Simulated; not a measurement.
The system is TaO2.

```
Ta O
1.0
     5.00715    0.00000    0.00000
     0.00000    5.00715    0.00000
     0.00000    0.00000    2.87610
Ta O
2 4
Direct
  0.50000 0.50000 0.00000
  0.00000 0.00000 0.50000
  0.78528 0.78528 0.00000
  0.21472 0.21472 0.00000
  0.28528 0.71472 0.50000
  0.71472 0.28528 0.50000
```

The cell comes from a database or a generator and needn't be the stable form of this composition.

Base run:

| Item | Value |
| --- | --- |
| Program | unnamed code |
| Functional | PBEsol |
| Potentials or basis | built-in PAW |
| Cutoff | 420 eV |
| Density cutoff | 1680 eV |
| k mesh | 6 × 6 × 9 |
| Occupations | fermi-dirac, width 0.05 eV |
| Spin | no spin polarisation |
| Hubbard terms | Ta d U = 8 eV |

Its results: band gap on the k mesh none (metal or under the smearing width); pressure 0.2 GPa; largest force 0.065 eV/Å.

After a change of settings the same cell gave: band gap on the k mesh none (metal or under the smearing width); pressure -5.2 GPa; largest force 0.073 eV/Å. Which change was it?
A. spin from no spin polarisation to spin-orbit coupling, no magnetisation; hubbard terms from Ta d U = 8 eV to none; hubbard projectors from ortho-atomic (the default) to none; potential files from those of the base run to others of the same set
B. hubbard terms from Ta d U = 8 eV to Ta d U = 3 eV
C. hubbard terms from Ta d U = 8 eV to none; hubbard projectors from ortho-atomic (the default) to none
D. hubbard terms from Ta d U = 8 eV to Ta d U = 5 eV

B.

Caveats: U without spin polarisation on a metal has little footing; the PAW data sets come from PBE, with cores solved anew for the run's functional, which leaves a small shift of forces and pressure.

Not every run made on this cell is shown here.

Wall-clock times with 6 atoms in the input: PBEsol+U band structure (7 runs), 11 to 14 s each; PBEsol band structure, 11 s; PBEsol band structure with spin-orbit coupling, 99 s. They ran on 2 threads of Arm Neoverse V1. Launch command: `dft run input.yaml --threads 2 --pin off --max-ram 5632MiB --backend cpu --events-out ev --progress --plain --runs-dir out`. Each time covers all that its run computed. The hosts were shared with other jobs. The program was a development build.
